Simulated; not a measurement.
**Varying the input for ZnFe$_{3}$C**

The reference input for the program (plane-wave DFT with PAW):

```yaml
crystal:
  lattice:
    - [3.77289, 0.0, 0.0]
    - [0.0, 3.77289, 0.0]
    - [0.0, 0.0, 3.77289]
  atoms:
    - { symbol: Zn, position: [0.0, 0.0, 0.0] }
    - { symbol: Fe, position: [0.5, 0.0, 0.5], spin: 4.0 }
    - { symbol: Fe, position: [0.0, 0.5, 0.5], spin: 4.0 }
    - { symbol: Fe, position: [0.5, 0.5, 0.0], spin: 4.0 }
    - { symbol: C, position: [0.5, 0.5, 0.5] }
basis:
  ecutwfc: 420
kpoints:
  mp_grid: { grid: [4, 4, 4] }
hamiltonian:
  xc: pbe
scf:
  occupations: { method: gaussian, width: 0.1 }
  lower_state_search: "off"
output:
  forces: true
  stress: true
  eigenvalues: true
  populations: true
magnetization:
  spin_polarized: true
```

Command:

```bash
dft run input.yaml --threads 1 --pin off --max-ram 1331MiB --backend cpu --events-out ev --progress --plain --runs-dir out
```

The run converges in 14 SCF iterations on 10 irreducible k-points: pressure -0.95 GPa, no gap, cell moment 4.12 μB.

The inputs are trials, many of them unsound on purpose. Their numbers show the effect of the settings and aren't properties of the material. Each trial's input is given as a difference from the reference's; energies are extrapolated to zero smearing where there is one, and pressure is positive in compression.

Problem. Trial 1:

```diff
 crystal:
   atoms:
-    - { symbol: Fe, position: [0.5, 0.0, 0.5], spin: 4.0 }
-    - { symbol: Fe, position: [0.0, 0.5, 0.5], spin: 4.0 }
-    - { symbol: Fe, position: [0.5, 0.5, 0.0], spin: 4.0 }
-    - { symbol: C, position: [0.5, 0.5, 0.5] }
+    - { symbol: Fe, position: [0.5, 0.0, 0.5], spin: 1.49 }
+    - { symbol: Fe, position: [0.0, 0.5, 0.5], spin: 1.49 }
+    - { symbol: Fe, position: [0.5, 0.5, 0.0], spin: 1.49 }
+    - { symbol: C, position: [0.5, 0.5, 0.5], spin: -0.14 }
 hamiltonian:
+  dispersion: d3bj
```

What happens?

Solution. The run converges in 13 SCF iterations on 10 irreducible k-points: pressure -6.24 GPa, no gap, cell moment 4.12 μB.

Problem. Trial 2:

```diff
 crystal:
   atoms:
-    - { symbol: Fe, position: [0.5, 0.0, 0.5], spin: 4.0 }
-    - { symbol: Fe, position: [0.0, 0.5, 0.5], spin: 4.0 }
-    - { symbol: Fe, position: [0.5, 0.5, 0.0], spin: 4.0 }
-    - { symbol: C, position: [0.5, 0.5, 0.5] }
+    - { symbol: Fe, position: [0.5, 0.0, 0.5], spin: 1.49 }
+    - { symbol: Fe, position: [0.0, 0.5, 0.5], spin: 1.49 }
+    - { symbol: Fe, position: [0.5, 0.5, 0.0], spin: 1.49 }
+    - { symbol: C, position: [0.5, 0.5, 0.5], spin: -0.14 }
 basis:
-  ecutwfc: 420
+  ecutwfc: 180
 kpoints:
+  band_path: { path: [[0, 0, 0], [0.5, 0, 0], [0.5, 0.5, 0.5]], npoints: 4 }
```

What does the program give?

Solution. The run converges in 15 SCF iterations on 10 irreducible k-points: energy 21.55 eV per atom above the reference, pressure 22.26 GPa (unreliable at so low a cutoff), no gap, cell moment 4.97 μB. It warns that the cutoff lies under the recommended one, 420 eV for these potentials.

Problem. Trial 3:

```diff
 crystal:
   atoms:
-    - { symbol: Fe, position: [0.5, 0.0, 0.5], spin: 4.0 }
-    - { symbol: Fe, position: [0.0, 0.5, 0.5], spin: 4.0 }
-    - { symbol: Fe, position: [0.5, 0.5, 0.0], spin: 4.0 }
-    - { symbol: C, position: [0.5, 0.5, 0.5] }
+    - { symbol: Fe, position: [0.5, 0.0, 0.5], spin: 1.49 }
+    - { symbol: Fe, position: [0.0, 0.5, 0.5], spin: 1.49 }
+    - { symbol: Fe, position: [0.5, 0.5, 0.0], spin: 1.49 }
+    - { symbol: C, position: [0.5, 0.5, 0.5], spin: -0.14 }
 basis:
+  ecutrho_ratio: 5
```

How does this run end?

Solution. The run converges in 13 SCF iterations on 10 irreducible k-points: energy 0.01 meV per atom above the reference, pressure -0.95 GPa, no gap, cell moment 4.12 μB.

Problem. Trial 4:

```diff
 crystal:
   atoms:
-    - { symbol: Fe, position: [0.5, 0.0, 0.5], spin: 4.0 }
-    - { symbol: Fe, position: [0.0, 0.5, 0.5], spin: 4.0 }
-    - { symbol: Fe, position: [0.5, 0.5, 0.0], spin: 4.0 }
-    - { symbol: C, position: [0.5, 0.5, 0.5] }
+    - { symbol: Fe, position: [0.5, 0.0, 0.5], spin: 1.49 }
+    - { symbol: Fe, position: [0.0, 0.5, 0.5], spin: 1.49 }
+    - { symbol: Fe, position: [0.5, 0.5, 0.0], spin: 1.49 }
+    - { symbol: C, position: [0.5, 0.5, 0.5], spin: -0.14 }
 hamiltonian:
-  xc: pbe
+  xc: pbesol
+  dispersion: none
 scf:
+  sigma: 0.05
+  max_iter: 83
+relax:
+  adjacent_minimum: "off"
+  f_tol: tight
```

What does the program give?

Solution. The program refuses the input:

```text
Error: YAML parse error: error: line 22 column 3: unknown field `sigma`, expected one of max_iter, algorithm, n_extra_bands, self_checks, convergence, lower_state_search, omitted_lower_state_checks, lower_solution_reach, mixing, occupations, eigensolver, initial_density, exx
```

Next try, without the unknown key:

```diff
 scf:
-  sigma: 0.05
```

The program refuses the input:

```text
Error: YAML parse error: error: line 32 column 10: expected `<number> [<unit>]`, got `tight`
```

Next try, with these keys changed back:

```diff
-relax:
-  adjacent_minimum: "off"
-  f_tol: tight
```

The run converges in 13 SCF iterations on 10 irreducible k-points: pressure -9.33 GPa, no gap, cell moment 4.12 μB.

Problem. Trial 5 (origin moved):

```diff
 crystal:
   atoms:
-    - { symbol: Zn, position: [0.0, 0.0, 0.0] }
-    - { symbol: Fe, position: [0.5, 0.0, 0.5], spin: 4.0 }
-    - { symbol: Fe, position: [0.0, 0.5, 0.5], spin: 4.0 }
-    - { symbol: Fe, position: [0.5, 0.5, 0.0], spin: 4.0 }
-    - { symbol: C, position: [0.5, 0.5, 0.5] }
+    - { symbol: Zn, position: [0.837, 0.924, 0.166] }
+    - { symbol: Fe, position: [1.337, 0.924, 0.666] }
+    - { symbol: Fe, position: [0.837, 1.424, 0.666] }
+    - { symbol: Fe, position: [1.337, 1.424, 0.166] }
+    - { symbol: C, position: [1.337, 1.424, 0.666] }
 basis:
-  ecutwfc: 420
+  ecutwfc: "16 Ry"
 kpoints:
-  mp_grid: { grid: [4, 4, 4] }
+  mp_grid: { grid: [2, 2, 2] }
 scf:
-  occupations: { method: gaussian, width: 0.1 }
-  lower_state_search: "off"
+  occupations: { method: gaussian }
 output:
-  populations: true
+md:
+  timestep: 3.0
+  n_steps: 6
+  ensemble: nvt_nose_hoover
+  temperature: 600
+  initial_velocities: maxwell_boltzmann
+  seed: 68
-magnetization:
-  spin_polarized: true
```

What does the program give?

Solution. The trajectory runs its 6 steps, with temperatures 600, 579, 530, 490, 478, 484, 478 K; at its end: pressure 19.47 GPa (unreliable at so low a cutoff), largest force 0.516 eV/Å (unreliable too), no gap. It warns that the cutoff lies under the recommended one, 420 eV for these potentials; that the SCF threshold is loose for the stress.

Problem. Trial 6 (volume scaled):

```diff
 crystal:
   lattice:
-    - [3.77289, 0.0, 0.0]
-    - [0.0, 3.77289, 0.0]
-    - [0.0, 0.0, 3.77289]
+    - [3.9981258817, 0.0, 0.0]
+    - [0.0, 3.9981258817, 0.0]
+    - [0.0, 0.0, 3.9981258817]
   atoms:
-    - { symbol: Fe, position: [0.5, 0.0, 0.5], spin: 4.0 }
-    - { symbol: Fe, position: [0.0, 0.5, 0.5], spin: 4.0 }
-    - { symbol: Fe, position: [0.5, 0.5, 0.0], spin: 4.0 }
-    - { symbol: C, position: [0.5, 0.5, 0.5] }
+    - { symbol: Fe, position: [0.5, 0.0, 0.5], spin: 1.49 }
+    - { symbol: Fe, position: [0.0, 0.5, 0.5], spin: 1.49 }
+    - { symbol: Fe, position: [0.5, 0.5, 0.0], spin: 1.49 }
+    - { symbol: C, position: [0.5, 0.5, 0.5], spin: -0.14 }
```

What happens?

Solution. The run converges in 18 SCF iterations on 10 irreducible k-points: energy 163 meV per atom above the reference, pressure -19.30 GPa, no gap, cell moment 6.56 μB.

Wall times with 5 atoms in the input, where recorded: PBE+D3(BJ) single point, 9.9 s; PBEsol single point, 9.9 s; PBE single point (4 runs), 5.5 to 14 s each; PBE dynamics run, 12 s. They ran on one thread (processor not recorded). The times give a sense of scale, and aren't a controlled comparison. The program was a development build.
